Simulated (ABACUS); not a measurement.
SrNbO3, 5 atoms in the cell. The typed cell holds 5 atoms: a = 4.070 Å, b = 4.070 Å, c = 4.070 Å, α = 90.00°, β = 90.00°, γ = 90.00°. The cell comes from a database or a generator and needn't be the stable form of this composition. The cell isn't the ideal one: atoms moved at random, drawn with an rms of 0.05 Å.

```yaml
Program: ABACUS 3.10.1
Task: single point
Functional: PBE
Potentials_or_basis: PseudoDojo NC SR 0.4.1 PBE standard
Cutoff: 1143 eV
Density_cutoff: 4572 eV
Basis: plane waves
k_mesh: 7 × 7 × 7
Occupations: fermi-dirac, width 0.05 eV
Spin: no spin polarisation
Radial_cutoff_of_the_potentials_pseudo_rcut: 10 bohr
SCF_threshold_on_the_density: 1e-08
Max_SCF_steps: 100
Eigensolver: dav
Mixing: broyden
Mixing_share: 0.7
Symmetry_key: 1
Bands: 26
```

Potentials or basis: PseudoDojo NC SR 0.4.1 PBE standard, plane waves.

Command:

```sh
$ OMP_NUM_THREADS=1 mpirun -np 4 abacus > log
```

Hardware: 4 MPI ranks on Intel(R) Xeon(R) Platinum 8259CL CPU @ 2.50GHz (Skylake/Cascade Lake) (shared host).

Problem. Estimate the wall time of this run.

Solution. Wall time 2.9 min on 4 MPI ranks on Intel(R) Xeon(R) Platinum 8259CL CPU @ 2.50GHz (Skylake/Cascade Lake), with other jobs on the host, peak memory 0.92 GiB a rank. Counts: scf iterations 12, k points 172, bands 26, ranks 4.
